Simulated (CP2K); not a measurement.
Runs of CP2K 2026.2 on CrB2. It takes space group P6/mmm (No. 191, hexagonal). The conventional cell has a = 2.970 Å, b = 2.970 Å, c = 3.070 Å, α = 90.00°, β = 90.00°, γ = 120.00°. Cr (site symmetry 6/mmm) has 12 B at 2.30 Å as nearest neighbours. B (site symmetry -6m2) is surrounded by 3 B at 1.71 Å. 

```csv
task,level,potentials or basis,smearing,EPS_DEFAULT,NGRIDS,points a segment of the path (NPOINTS),bands added on the path,CUTOFF of the grids,pressure (GPa),moment (μB)
band structure,r2SCAN,"POTENTIAL_UZH Cr GTH-SCAN-q14, B GTH-SCAN-q3; TZVP-MOLOPT-SCAN-GTH basis",fermi-dirac 0.0259 eV,1.0E-9,5,6,6,675 Ry,(a),2.12
single point,PBEsol,"GTH_POTENTIALS Cr GTH-PBE-q14; POTENTIAL_UZH B GTH-PBE-q3; TZVP-MOLOPT-SR-GTH, TZVP-MOLOPT-PBE-GTH basis",fermi-dirac 0.05 eV,1.0E-10,5,-,-,500 Ry,-8.8,1.41
single point,PBEsol,"GTH_POTENTIALS Cr GTH-PBE-q14; POTENTIAL_UZH B GTH-PBE-q3; TZVP-MOLOPT-SR-GTH, TZVP-MOLOPT-PBE-GTH basis",fermi-dirac 0.05 eV,1.0E-10,4,-,-,500 Ry,-8.8,1.41
band structure,LDA,"GTH_POTENTIALS Cr GTH-PADE-q14, B GTH-PADE-q3; TZVP-MOLOPT-SR-GTH, TZVP-MOLOPT-PBE-GTH basis",fermi-dirac 0.05 eV,1.0E-10,4,8,6,500 Ry,-17.7,1.32
```

Alike in all rows: spin collinear, ferromagnetic start; cell as given; k mesh 10 × 10 × 9.

Problem. Estimate the missing entries.

Solution. (a) 6.3.

Caveats: the basis of atomic orbitals isn't converged, which shifts pressures, moduli and gaps; a cell with one magnetic atom can't hold antiferromagnetic order, which such compounds often take; the potentials were made for another functional, which shifts forces and pressure (some runs).

Wall time of the runs with 3 atoms in the input, where recorded: r2SCAN band structure, 13 min on one thread of AMD EPYC 9R45 (Zen 5); LDA band structure, 13 min on one thread of Arm Neoverse V1. Launch command: `OMP_NUM_THREADS=1 cp2k.psmp -i crb2_bands.inp -o crb2_bands.out`. This isn't a like-for-like benchmark. The hosts were shared, so the times are rough.
